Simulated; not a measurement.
A plane-wave DFT run (scalar-relativistic PAW potentials unless the input names others): input and command.

```yaml
crystal:
  lattice:
    - [3.6210708618, 0.0, 0.0]
    - [0.0, 3.6210708618, 0.0]
    - [0.0, 0.0, 5.2824585185]
  atoms:
    - { symbol: Zr, position: [0.0, 0.0, 0.0] }
    - { symbol: Zr, position: [0.5, 0.5, 0.5] }
    - { symbol: O, position: [0.0, 0.5, 0.2243454022] }
    - { symbol: O, position: [0.0, 0.5, 0.6927881265] }
    - { symbol: O, position: [0.5, 0.0, 0.3072118735] }
    - { symbol: O, position: [0.5, 0.0, 0.8072118735] }
basis:
  ecutwfc: 420
kpoints:
  mp_grid: { grid: [6, 6, 4] }
hamiltonian:
  xc: pbe
scf:
  occupations: { method: tetrahedron_uncorrected }
  lower_state_search: standard
output:
  forces: true
  eigenvalues: true
  stress: true
```

```bash
dft run input.yaml --threads 1 --pin off --max-ram 2560MiB --backend cpu --events-out ev --progress --plain --runs-dir out
```

Abridged log:
```
Basis set: ecut = 420 eV, 1345 PW (Γ), exchange–correlation on 50×50×72 points (8 copies of the dense FFT grid, shifted against one another)
Bands: 30, of which v1, the nominal top of the filled ones, is band 24 counted from 1 (23 counted from 0)
Symmetry: 4 space group operations
k-points: 48 of 144 (time reversal used)
SCF iter   1: F=—  HF=-10647.678480 eV  |F-HF|=—  |Δ(HF+E_count)|=         —  Δρ=3.25e-3  dr2=2.20e-3  ethr=1.77e-3  ⟨swp⟩=5.6  Hψ=5920  notcnv=0
SCF iter   2: F=—  HF=-10647.678198 eV  |F-HF|=—  |Δ(HF+E_count)|=   2.83e-4  Δρ=1.66e-3  dr2=5.11e-4  ethr=4.59e-6  ⟨swp⟩=2.7  Hψ=3208  notcnv=0  defer=95
SCF iter   3: F=—  HF=-10647.678419 eV  |F-HF|=—  |Δ(HF+E_count)|=   2.22e-4  Δρ=6.48e-4  dr2=2.00e-4  ethr=1.07e-6  ⟨swp⟩=2.0  Hψ=2286  notcnv=0  defer=95
SCF iter   4: F=—  HF=-10647.678424 eV  |F-HF|=—  |Δ(HF+E_count)|=   5.02e-6  Δρ=1.11e-4  dr2=5.69e-6  ethr=4.18e-7  ⟨swp⟩=2.0  Hψ=2167  notcnv=0  defer=95
SCF iter   5: F=—  HF=-10647.678358 eV  |F-HF|=—  |Δ(HF+E_count)|=   6.69e-5  Δρ=6.09e-5  dr2=2.22e-6  ethr=1.18e-8  ⟨swp⟩=2.0  Hψ=2290  notcnv=0  defer=95
SCF iter   6: F=—  HF=-10647.678357 eV  |F-HF|=—  |Δ(HF+E_count)|=   7.62e-8  Δρ=1.94e-5  dr2=2.19e-7  ethr=4.62e-9  ⟨swp⟩=2.0  Hψ=2264  notcnv=0  defer=95
SCF iter   7: F=-10647.678358 eV  HF=-10647.678358 eV  |F-HF|=2.86e-8  |Δ(HF+E_count)|=   1.15e-7  Δρ=5.50e-6  dr2=2.57e-8  ethr=2.08e-10  ⟨swp⟩=5.6  Hψ=5138  notcnv=0
SCF 1 converged in 7 iterations: F = -10647.678358 eV  dr2 = 2.57e-8
SCF converged after 7 iterations
Free energy (F): -10647.678358 eV
Harris-Foulkes:  -10647.678358 eV  (|F-HF|=2.86e-8)
Internal energy: -10647.678358 eV  (E = F + TS)
E sigma→0 (E₀):  -10647.678358 eV
Fermi energy:    10.906589 eV
--- Forces (eV/Å), atoms counted from 1 ---
  atom   1  Zr     0.00000000     0.00000000     0.85281837
  atom   2  Zr     0.00000000     0.00000000    -0.17433661
  atom   3  O      0.00000000     0.00000000    -2.00912588
  atom   4  O      0.00000000     0.00000000     1.32628525
  atom   5  O      0.00000000     0.00000000    -0.21665237
  atom   6  O      0.00000000     0.00000000     0.22098995
--- Stress (GPa, compression-positive) ---
        1.582584       0.000000       0.000000
        0.000000      -2.780752       0.000000
        0.000000       0.000000      -2.424070
  P = ⅓ Tr σ = -1.2074 GPa (-12.074 kbar)
```

Apart from outputs and empty bands, the input differs from a reference run on usual settings in scf.lower_state_search: not typed → "standard"; scf.occupations.width: 0.05 → not typed; scf.occupations.method: "gaussian" → "tetrahedron_uncorrected". The reference, at the same geometry (not necessarily relaxed), gave pressure -1.21 GPa, largest force 2.009 eV/Å, gap on the mesh 3.83 eV. This run converged in 7 SCF iterations (reference: 7) with an energy at zero smearing within 0.01 meV/atom of the reference's, pressure -1.21 GPa, largest force 2.009 eV/Å, gap on the mesh 3.83 eV.

The run took 8.4 s on 1 thread of Arm Neoverse V1 (shared host), peak memory 0.33 GiB.